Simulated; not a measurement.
Wanted: the native input for a run.

| Item | Value |
| --- | --- |
| Task | band structure |
| Functional | r2SCAN |
| Potentials or basis | built-in PAW |
| Cutoff | 500 eV (not typed: the program's choice for these potentials) |
| k mesh | 11 × 11 × 6 |
| Occupations | fermi-dirac, width 0.05 eV |
| Spin | collinear spin, ferromagnetic start |
| Starting moments | [1.0, 0.0, 0.0] μB |
| Path | [["G", "Y", "F", "L", "I"], ["I1", "Z", "F1"], ["Y", "X1"], ["X", "G", "N"], ["M", "G"]] |
| Points for each segment of the path | 14 |

The system is NiO2.

```
CELL_PARAMETERS angstrom
2.43770 -1.40705 0.00000
2.43770 1.40705 0.00000
-1.60732 0.00000 4.52531
ATOMIC_POSITIONS crystal
Ni 0.00000 0.00000 0.00000
O 0.26200 0.26200 0.76900
O 0.73800 0.73800 0.23100
```

One way to write it, as run:

input.yaml

```yaml
crystal:
  lattice:
    - [2.4377, -1.40705, 0.0]
    - [2.4377, 1.40705, 0.0]
    - [-1.6073222799, 0.0, 4.5253057372]
  atoms:
    - { symbol: Ni, position: [0.0, 0.0, 0.0], spin: 1.0 }
    - { symbol: O, position: [0.262, 0.262, 0.769] }
    - { symbol: O, position: [0.738, 0.738, 0.231] }
hamiltonian:
  xc: r2scan
  pseudopotentials: { kind: paw }
magnetization:
  spin_polarized: true
kpoints:
  mp_grid: { grid: [11, 11, 6] }
  band_path:
    path:
      - [[0.0, 0.0, 0.0], [0.5, 0.5, -1.0], [0.433741406, 0.433741406, -1.1266316387], [0.5, 0.5, -0.5], [0.6880736694, 0.3119263306, -0.5]]
      - [[0.3119263306, -0.3119263306, 0.5], [0.0, 0.0, 0.5], [0.566258594, 0.566258594, 0.1266316387]]
      - [[0.5, 0.5, -1.0], [0.6232691444, 0.3767308556, -1.0]]
      - [[0.3767308556, -0.3767308556, 0.0], [0.0, 0.0, 0.0], [0.5, 0.0, -0.5]]
      - [[0.5, 0.0, 0.0], [0.0, 0.0, 0.0]]
    npoints: 14
scf:
  occupations: { method: fermi_dirac, width: 0.05 }
  n_extra_bands: 7
output:
  forces: true
  stress: true
  eigenvalues: true
  fatbands: true
  write_density: true
  write_potential: true
  elf: true
  volumetric_format: npy
```

Potentials or basis: built-in PAW.

The run is started by

```console
$ dft run input.yaml --threads 2 --pin off --max-ram 5632MiB --backend cpu --events-out ev --progress --plain --runs-dir out
```

It gave:

| Item | Value |
| --- | --- |
| Pressure | -18.4 GPa |
| Largest force | 2.226 eV/Å |
| Band gap on the k mesh | 1.14 eV, indirect (least direct gap 1.30 eV) |
| Band gap along the path | 1.16 eV, indirect (least direct gap 1.26 eV) |
| Net moment | 0.00 μB per cell |
| Absolute moment | 0.00 μB per cell |

Caveat: the magnetic or orbital state may not be the lowest; the PAW data sets come from PBE, with cores solved anew for the run's functional, which leaves a small shift of forces and pressure; forces of over 1 eV/Å show positions far from the minimum, so gaps and moduli don't describe the material at rest; the starting moments weren't kept.

Run time: 120 s on 2 threads of Intel(R) Xeon(R) Processor @ 2.50GHz (Skylake/Cascade Lake), on a shared host, peak memory 0.66 GiB.
